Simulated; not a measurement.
SrCuGe: what symmetry allows forces and stress to be

```
Sr Cu Ge
1.0
     4.06861    0.00000    0.00000
    -2.03431    3.80863   -0.07674
     0.00000   -0.09962    4.75392
Sr Cu Ge
1 1 1
Direct
  0.68035 0.36070 0.00664
  0.99017 0.98035 0.47935
  0.32948 0.65895 0.51400
```

These are results of DFT PBEsol, scalar-relativistic, plane waves, PAW, not measurements.

Cutoff 420 eV; k points 10×10×8 on the computed 3-atom cell (Γ-centred); Gaussian smearing, width 0.10 eV; no spin polarisation.

This distorted cell has space group Cm, with 2 operations.

Q: Without a calculation: in which directions can each atom feel a force?

A: A force must be left unchanged by every operation that keeps its atom in place, so it lies in the space that those operations leave fixed. Atoms that the group maps onto each other feel forces of one size.
```
atom site symmetry operations at the site equivalent to atom allowed force (Cartesian)
 Sr1              m                       2                   1  in the plane normal to (1.00, 0.00, 0.00)
 Cu2              m                       2                   2  in the plane normal to (1.00, 0.00, 0.00)
 Ge3              m                       2                   3  in the plane normal to (1.00, 0.00, 0.00)
```

That leaves 6 independent force components of 9, tied by 2 conditions that the forces sum to zero, so 4 remain. A relaxation in this cell that keeps the symmetry moves the atoms in these directions alone.

Q: And the stress tensor?

A: It must be invariant under the point group, which leaves 4 independent components: xz, xy vanish.

Q: Do the computed values obey this?

A: Yes. Forces (eV/Å):
```
Sr1  0.000 -0.279 -0.134
Cu2  0.000  0.489  0.275
Ge3  0.000 -0.210 -0.141
```

Stress (GPa, compression positive, xx yy zz yz xz xy): -1.10 -5.70 -3.05 0.65 0.00 0.00. The program imposes the same operations on density, forces and stress, so this confirms the analysis and is no independent test of the calculation.

Cost: the PBEsol single point behind this (3 atoms in its input) took 72 s of wall time on one thread (processor not recorded). Command: `dft run input.yaml --threads 1 --pin off --max-ram 1331MiB --backend cpu --events-out ev --progress --plain --runs-dir out`. The program was a development build.
